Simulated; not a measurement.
LaGe2Pd2:

```
La Pd Ge
1.0
    -2.19478    2.19478    5.05204
     2.19478   -2.19478    5.05204
     2.19478    2.19478   -5.05204
La Pd Ge
1 2 2
Direct
  0.00000 0.00000 0.00000
  0.75000 0.25000 0.50000
  0.25000 0.75000 0.50000
  0.37587 0.37587 0.00000
  0.62413 0.62413 0.00000
```

The cell is a database's computed one.

| Quantity | Value |
| --- | --- |
| Program | unnamed code |
| Task | relaxation of cell and atoms |
| Functional | PBEsol |
| Potentials or basis | built-in PAW |
| Cutoff | 420 eV (not typed: the program's choice for these potentials) |
| k mesh | 9 × 9 × 9 |
| Occupations | fermi-dirac, width 0.05 eV |
| Spin | no spin polarisation |

At the start: volume 19.47 Å³/atom.

Problem. Where does the relaxation end?

Solution. It ends after 5 steps and the volume is 18.95 Å³/atom (-2.6 %); space group I4/mmm (No. 139, to 0.05 Å).

The path:
```csv
step,energy change (eV),largest force (eV/Å),volume (Å³)
1,0.0000,0.1520,97.34
2,-0.0220,0.0462,93.64
3,-0.0270,0.0141,94.82
4,-0.0270,0.0067,94.77
5,-0.0265,0.0067,94.77
```

Final structure:
```yaml
crystal:
  lattice:
    - [-2.16881, 2.16881, 5.03672]
    - [2.16881, -2.16881, 5.03672]
    - [2.16881, 2.16881, -5.03672]
  atoms:
    - { symbol: La, position: [0.00000, 0.00000, 0.00000] }
    - { symbol: Pd, position: [0.75000, 0.25000, 0.50000] }
    - { symbol: Pd, position: [0.25000, 0.75000, 0.50000] }
    - { symbol: Ge, position: [0.37610, 0.37610, 0.00000] }
    - { symbol: Ge, position: [0.62390, 0.62390, 0.00000] }
```

Caveat: the plane-wave basis is chosen anew once the cell has moved, so the energies of steps on either side of that aren't comparable; the PAW data sets come from PBE, with cores solved anew for the run's functional, which leaves a small shift of forces and pressure.

A run of the PBEsol cell relaxation behind this (5 atoms in its input) needed 80 s (wall time) on one thread of Intel Xeon at 2.3 GHz, with a peak memory of 0.63 GiB. Command: `dft run input.yaml --threads 1 --pin off --max-ram 3584MiB --backend cpu --events-out ev --progress --plain --runs-dir out`. The host was shared, so the time is rough. The program was a development build.
